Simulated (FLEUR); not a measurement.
**AlP under changes of volume**

One of the cells (20.246 Å³/atom); the others are scaled copies at fixed shape and fractional positions:

```
P Al
1.0
     0.00000    2.72550    2.72550
     2.72550    0.00000    2.72550
     2.72550    2.72550    0.00000
P Al
1 1
Direct
  0.75000 0.75000 0.75000
  0.00000 0.00000 0.00000
```

| Item | Value |
| --- | --- |
| Program | FLEUR MaX-R8.1 (later development tree) |
| Functional | PBE |
| Potentials or basis | all-electron |
| Basis | FLAPW |
| Kmax | 4.9 1/bohr |
| k mesh | 8 × 8 × 8 |
| Occupations | fermi-dirac, width 0.05 eV |
| Spin | no spin polarisation |

```csv
volume (Å³/atom),energy over the lowest point (meV/atom),gap on the mesh (eV)
19.031,48.79,1.44
19.436,28.53,1.49
19.841,?,?
20.246,4.79,1.57
20.651,0.25,1.61
21.056,0.00,1.65
21.461,3.61,1.68
```

Q: What does the run at 19.841 Å³/atom give?

A: Energy over the lowest point 14.05 meV/atom; gap on the mesh 1.53 eV.

Worked out: A Birch-Murnaghan fit of order 3 (a polynomial in V^(-2/3)) to the other rows has its minimum at 20.88 Å³/atom with B0 = V·E''(V) = 82 GPa and B' = 4.1. It gives 14.05 meV/atom at 19.841 Å³/atom, against the run's 14.05. A straight line through the other rows of the gap, of slope 2 eV per unit of ln V, gives 1.53 eV, against the run's 1.53.

Energies are extrapolated to zero smearing.

A mesh can miss the band edges.

Cost: 7 timed runs behind this (PBE equation of state; inputs of 2 atoms) took 95 s to 2 min of wall time each (median 1.8 min), on one thread of Arm Neoverse V1. Launch command: `inpgen -f crystal.txt -profile fastHighL; fleur_MPI`. The hosts were shared, so the times are rough.
